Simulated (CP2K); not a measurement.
Here is a CP2K 2026.2 calculation.

hfco_scf.inp

```
&GLOBAL
  PROJECT hfco_scf
  RUN_TYPE ENERGY_FORCE
  PRINT_LEVEL LOW
&END GLOBAL
&FORCE_EVAL
  METHOD QS
  STRESS_TENSOR ANALYTICAL
  &DFT
    BASIS_SET_FILE_NAME BASIS_MOLOPT_UZH
    POTENTIAL_FILE_NAME POTENTIAL_UZH
    UKS T
    MULTIPLICITY 4
    &MGRID
      CUTOFF 850
      REL_CUTOFF 60
      NGRIDS 4
    &END MGRID
    &QS
      METHOD GPW
      EPS_DEFAULT 1.0E-9
    &END QS
    &KPOINTS
      SCHEME MONKHORST-PACK 7 7 7
      GAMMA_CENTERED T
      SYMMETRY T
      SYMMETRY_BACKEND SPGLIB
    &END KPOINTS
    &SCF
      SCF_GUESS ATOMIC
      EPS_SCF 1.0E-6
      MAX_SCF 150
      ADDED_MOS 16 19
      CHOLESKY OFF
      EPS_EIGVAL 1.0E-7
      &DIAGONALIZATION ON
        ALGORITHM STANDARD
      &END DIAGONALIZATION
      &MIXING ON
        METHOD PULAY_MIXING
        ALPHA 0.4
        BETA 1.5
        NBUFFER 6
      &END MIXING
      &SMEAR ON
        METHOD FERMI_DIRAC
        ELECTRONIC_TEMPERATURE 580.23
        FIXED_MAGNETIC_MOMENT 0.66
      &END SMEAR
    &END SCF
    &XC
      &XC_FUNCTIONAL PBE
      &END XC_FUNCTIONAL
    &END XC
    &PRINT
      &KPOINTS ON
      &END KPOINTS
      &MULLIKEN ON
      &END MULLIKEN
      &MO ON
        ENERGIES T
        OCCUPATION_NUMBERS T
        &EACH
          QS_SCF 0
        &END EACH
        ADD_LAST NUMERIC
      &END MO
      &E_DENSITY_CUBE ON
        STRIDE 2
      &END E_DENSITY_CUBE
      &V_HARTREE_CUBE ON
        STRIDE 2
      &END V_HARTREE_CUBE
      &ELF_CUBE ON
        STRIDE 2
      &END ELF_CUBE
    &END PRINT
  &END DFT
  &SUBSYS
    &CELL
      ABC 3.1640000000 3.1640000000 3.1640000000
      ALPHA_BETA_GAMMA 90.0000000000 90.0000000000 90.0000000000
      PERIODIC XYZ
    &END CELL
    &COORD
      SCALED
      Hf  0.5000000000 0.5000000000 0.5000000000
      Co  0.0000000000 0.0000000000 0.0000000000
    &END COORD
    &KIND Hf
      BASIS_SET DZVP-MOLOPT-PBE-GTH-q12
      POTENTIAL GTH-PBE-q12
    &END KIND
    &KIND Co
      BASIS_SET DZVP-MOLOPT-PBE-GTH-q17
      POTENTIAL GTH-PBE-q17
      MAGNETIZATION 2.0
    &END KIND
    &PRINT
      &ATOMIC_COORDINATES ON
      &END ATOMIC_COORDINATES
      &CELL ON
      &END CELL
    &END PRINT
  &END SUBSYS
  &PRINT
    &FORCES ON
    &END FORCES
    &STRESS_TENSOR ON
    &END STRESS_TENSOR
  &END PRINT
&END FORCE_EVAL
```

Potentials or basis: POTENTIAL_UZH Hf GTH-PBE-q12, Co GTH-PBE-q17; DZVP-MOLOPT-PBE-GTH basis.

Run with:

```console
$ OMP_NUM_THREADS=1 cp2k.psmp -i hfco_scf.inp -o hfco_scf.out
```

Q: Estimate the Mulliken charges.

A: Hf -0.26; Co +0.26 e.

Q: Estimate the pressure.

A: 9.7 GPa.

Caveat: the moment is held away from its start; the basis of atomic orbitals isn't converged, which shifts pressures, moduli and gaps. Spin-orbit coupling is left out, which matters for the levels of Hf.

Cost: the PBE single point behind this (2 atoms in its input) took 5 min (wall time) on one thread of Arm Neoverse V2. The host was shared with other jobs, which can slow a run.
